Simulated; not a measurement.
# ZnSnN₂, one structure, two calculations

Cell: a computed structure from the Materials Project (it need not be an observed phase).

Space group Pna2_1 (No. 33); a = 5.8543, b = 6.7375, c = 5.4806 Å.

```csv
site,Wyckoff,site symmetry,x,y,z
Zn,4a,1,0.5831,0.8749,0.9988
Sn,4a,1,0.5884,0.3751,0.9993
N9,4a,1,0.5824,0.3744,0.3784
N13,4a,1,0.5797,0.8758,0.3736
```

One atom of each set is listed.

First run. Computed with an electronic-structure code: DFT, PBE, plane waves and PAW, scalar-relativistic, 420 eV cutoff, Γ-centred 5×4×5 k-points, Fermi–Dirac smearing 0.02 eV.

| site | V_zz (10²¹ V/m²) | η |
| --- | --- | --- |
| Zn | -0.68 | 0.67 |
| Sn | -2.45 | 0.09 |
| N9 | -2.85 | 0.82 |
| N13 | -2.90 | 0.76 |

Second run. The same atoms and settings, except that the functional is r2SCAN and the cutoff is 500 eV.

Q: Given the first result, estimate the second.

A: 

```json
{"site": "Zn", "V_zz": "-0.69", "η": "0.64", "change of V_zz": "-0.01"}
{"site": "Sn", "V_zz": "-2.45", "η": "0.11", "change of V_zz": "0.00"}
{"site": "N9", "V_zz": "-2.94", "η": "0.81", "change of V_zz": "-0.09"}
{"site": "N13", "V_zz": "-3.00", "η": "0.75", "change of V_zz": "-0.10"}
```

The largest change of V_zz is on N13, from -2.90 to -3.00. In per cent, |V_zz| changes by 0 on Zn, 0 on Sn, +3 on N (all sites that start above 0.5). Isomer shifts (Sn against SnO₂, from the density at the nucleus and a line fitted to measured compounds for each functional; the lines scatter by about 0.1 mm/s, so smaller changes between functionals mean little): Sn 0.92 → 0.95 mm/s.

Without spin–orbit coupling (the program notes it for Sn) the gradients can shift by some per cent, and by up to a factor of two, as the program warns.
For the first run: With a gap of 0.2 eV on this mesh, small gradients can still move by 0.1 × 10²¹ V/m² or more as the k-mesh gets denser.
For the second run: With these PAW files V_zz is typically within 2 to 3 % of all-electron values, but misses above 10 % occur on Sn, Zn. With a gap of 0.5 eV on this mesh, small gradients can still move by 0.1 × 10²¹ V/m² or more as the k-mesh gets denser.

Cost: of two timed runs behind this (inputs of 16 atoms), the shorter needed 2.3 min of wall time and the longer 4.1 min, on one thread of Intel Xeon at 2.5 GHz (Skylake/Cascade Lake). Launch command: `dft run input.yaml --threads 1 --pin off --max-ram 3072MiB --backend cpu --events-out ev --progress --plain --runs-dir out`. The hosts were shared, and the program was a development build.
